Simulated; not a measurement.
Runs of the program on Mn3Si. The structure is cubic, space group Fm-3m (No. 225). Conventional cell: a = 5.722 Å, b = 5.722 Å, c = 5.722 Å, α = 90.00°, β = 90.00°, γ = 90.00°. Mn (site symmetry -43m) is surrounded by 4 Mn at 2.48 Å and 4 Si at 2.48 Å. Around Mn (site symmetry m-3m) lie 8 Mn at 2.48 Å. Si (site symmetry m-3m) has 8 Mn at 2.48 Å as nearest neighbours.

| spin | k mesh | gap on the mesh (eV) | pressure (GPa) | moment (μB) |
| --- | --- | --- | --- | --- |
| collinear, ferromagnetic start | 8 × 8 × 8 | none | -8.1 | 1.01 |
| collinear, antiferromagnetic start | 8 × 8 × 8 | none | -8.1 | 1.01 |
| collinear, random start | 8 × 8 × 8 | none | -8.1 | 1.01 |
| non-collinear, random start | 6 × 6 × 6 | none | -8.2 | 1.02 |
| off | 8 × 8 × 8 | none | (a) | - |
| collinear, ferrimagnetic start | 8 × 8 × 8 | none | -8.1 | 1.01 |

Alike in all rows: task single point; level PBE; potentials or basis built-in PAW; cell as given; cutoff (eV) 420; smearing fermi-dirac 0.05 eV.

Estimate the missing entries.

(a) -17.5.

Caveats: the starting moments weren't kept (some runs).

A gap of «none» marks a metal or a gap under the smearing width.

Run times: 6 timed runs behind this (PBE single point; inputs of 4 atoms) took 2.2 to 70 s of wall time each (median 19 s), on 2 threads of Arm Neoverse N1. Launch command: `dft run input.yaml --threads 2 --pin off --max-ram 5632MiB --backend cpu --events-out ev --progress --plain --runs-dir out`. The hosts were shared, so the times are rough. The program was a development build.
